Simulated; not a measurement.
The system is MgTe.

```
CELL_PARAMETERS angstrom
4.52000 0.00000 0.00000
-2.26000 3.91443 0.00000
0.00000 0.00000 7.33000
ATOMIC_POSITIONS crystal
Te 0.66667 0.33333 0.88500
Te 0.33333 0.66667 0.38500
Mg 0.66667 0.33333 0.50000
Mg 0.33333 0.66667 0.00000
```

| Quantity | Value |
| --- | --- |
| Program | unnamed code |
| Task | relaxation of cell and atoms |
| Functional | BLYP |
| Potentials or basis | built-in PAW |
| Cutoff | 420 eV (not typed: the program's choice for these potentials) |
| k mesh | 7 × 7 × 4 |
| Occupations | fermi-dirac, width 0.05 eV |
| Spin | no spin polarisation |

At the start: volume 32.42 Å³/atom.

Q: How do energy, volume and symmetry change on relaxing?

A: It ends after 5 steps and the volume is 35.74 Å³/atom (+10.2 %); space group P6_3mc (No. 186, to 0.05 Å).

Step by step:
```csv
step,energy change (eV),largest force (eV/Å),volume (Å³)
1,0.0000,0.2426,129.69
2,-0.1372,0.0463,147.91
3,-0.1539,0.0021,142.31
4,-0.1542,0.0026,142.95
5,-0.1553,0.0026,142.95
```

Final structure:
```xyz
4
Lattice="4.6593 0.0000 0.0000 -2.3297 4.0351 0.0000 0.0000 0.0000 7.6032" Properties=species:S:1:pos:R:3 pbc="T T T"
Te    2.3297    1.3450    6.6934
Te    0.0000    2.6901    2.8918
Mg    2.3297    1.3450    3.8371
Mg    0.0000    2.6901    0.0355
```

Caveat: the plane-wave basis is chosen anew once the cell has moved, so the energies of steps on either side of that aren't comparable; the volume moved by +10 % from the deposited cell, more than functionals usually miss; the PAW data sets come from PBE, with cores solved anew for the run's functional, which leaves a small shift of forces and pressure.

Run time: a run of the BLYP cell relaxation behind this (4 atoms in its input) took 28 s (wall time) on one thread of Intel Xeon at 2.3 GHz, with a peak memory of 0.42 GiB. Launch command: `dft run input.yaml --threads 1 --pin off --max-ram 3584MiB --backend cpu --events-out ev --progress --plain --runs-dir out`. The host was shared, and the program was a development build.
